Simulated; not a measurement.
This script for an equation of state with a fit of W, space group Fm-3m with the DFT code, driven from Python holds a mistake.

Script `run_eos.py`:
```python
import warnings

import dft as az
from ase.eos import EquationOfState
from ase.units import GPa
import numpy as np

VECTORS = np.array([
    [0.0, 2.03, 2.03],
    [2.03, 0.0, 2.03],
    [2.03, 2.03, 0.0],
])
SITES = [
    ("W", (0.0, 0.0, 0.0)),
]


def build(cell):
    crystal = az.Crystal(lattice=az.Lattice.of(cell))
    for symbol, position in SITES:
        crystal = crystal.atom(symbol, position)
    return crystal

warnings.simplefilter("ignore", az.DeckWarning)

volumes, energies, pressures = [], [], []
for scale in np.linspace(0.95, 1.07, 5):
    cell = VECTORS * scale ** (1 / 3)
    setup = (
        build(cell).calculation()
        .functional(az.Functional.R2SCAN)
        .basis(40 * az.bohr)
        .occupations(az.OccupationsMethod.COLD)
        .kpoints(10, 10, 10)
        .stress()
    )
    report = setup.run(threads=1, backend="cpu").report
    volumes.append(abs(np.linalg.det(cell)) / len(SITES))
    energies.append(report["free_energy_ev"] / len(SITES))
    pressures.append(np.trace(report["stress_gpa"]) / 3)
    print(f"V = {volumes[-1]:8.4f} A^3/atom  F = {energies[-1]:.5f} eV/atom  P = {pressures[-1]:8.3f} GPa")

eos = EquationOfState(volumes, energies, eos="murnaghan")
v0, e0, bulk = eos.fit()
print(f"V0 = {v0:.4f} A^3/atom, E0 = {e0:.5f} eV/atom, B = {bulk / GPa:.1f} GPa")
```

```console
$ python run_eos.py
Traceback (most recent call last):
  File "run_eos.py", line 32, in <module>
    .basis(40 * az.bohr)
     ~~~~~^^^^^^^^^^^^^^
  ...
dft.errors.InputError: .basis: cutoff is an energy (a number in eV, or e.g. 30 * az.Ry), got a length: Length(angstrom=21.167088436119997)
```
(Library frames cut from the traceback.)

What is wrong, and how is it mended?

The fault: the cutoff is given as a length, not an energy. Mended:

The script, `run_eos.py`:
```python
import warnings

import dft as az
from ase.eos import EquationOfState
from ase.units import GPa
import numpy as np

VECTORS = np.array([
    [0.0, 2.03, 2.03],
    [2.03, 0.0, 2.03],
    [2.03, 2.03, 0.0],
])
SITES = [
    ("W", (0.0, 0.0, 0.0)),
]


def build(cell):
    crystal = az.Crystal(lattice=az.Lattice.of(cell))
    for symbol, position in SITES:
        crystal = crystal.atom(symbol, position)
    return crystal

warnings.simplefilter("ignore", az.DeckWarning)

volumes, energies, pressures = [], [], []
for scale in np.linspace(0.95, 1.07, 5):
    cell = VECTORS * scale ** (1 / 3)
    setup = (
        build(cell).calculation()
        .functional(az.Functional.R2SCAN)
        .basis(45 * az.Ry)
        .occupations(az.OccupationsMethod.COLD)
        .kpoints(10, 10, 10)
        .stress()
    )
    report = setup.run(threads=1, backend="cpu").report
    volumes.append(abs(np.linalg.det(cell)) / len(SITES))
    energies.append(report["free_energy_ev"] / len(SITES))
    pressures.append(np.trace(report["stress_gpa"]) / 3)
    print(f"V = {volumes[-1]:8.4f} A^3/atom  F = {energies[-1]:.5f} eV/atom  P = {pressures[-1]:8.3f} GPa")

eos = EquationOfState(volumes, energies, eos="murnaghan")
v0, e0, bulk = eos.fit()
print(f"V0 = {v0:.4f} A^3/atom, E0 = {e0:.5f} eV/atom, B = {bulk / GPa:.1f} GPa")
```

With that change:

Running `python run_eos.py` prints:
```text
V =  15.8943 A^3/atom  F = -10396.72806 eV/atom  P =    6.284 GPa
V =  16.3962 A^3/atom  F = -10396.73309 eV/atom  P =   -2.848 GPa
V =  16.8982 A^3/atom  F = -10396.71135 eV/atom  P =  -10.863 GPa
V =  17.4001 A^3/atom  F = -10396.66602 eV/atom  P =  -17.918 GPa
V =  17.9020 A^3/atom  F = -10396.60016 eV/atom  P =  -23.972 GPa
V0 = 16.2319 A^3/atom, E0 = -10396.73460 eV/atom, B = 289.5 GPa
```

What to keep in mind:
- Absolute energies stand on the zero of these potentials, so only differences at equal settings mean something.
- Spin is left out of this run.
- For a metal this k-point mesh is coarse: on a finer one energies can move by several to tens of meV an atom and pressures by half a GPa or more, differences at one mesh by less.
- Pressure is positive in compression.
- Spin-orbit coupling, which matters for elements this heavy, is left out.
- This isn't the structure that W takes at ambient conditions.
- Cost: roughly 7 core-seconds.

(Lines on the test bed's own set-up are left out of the output.)
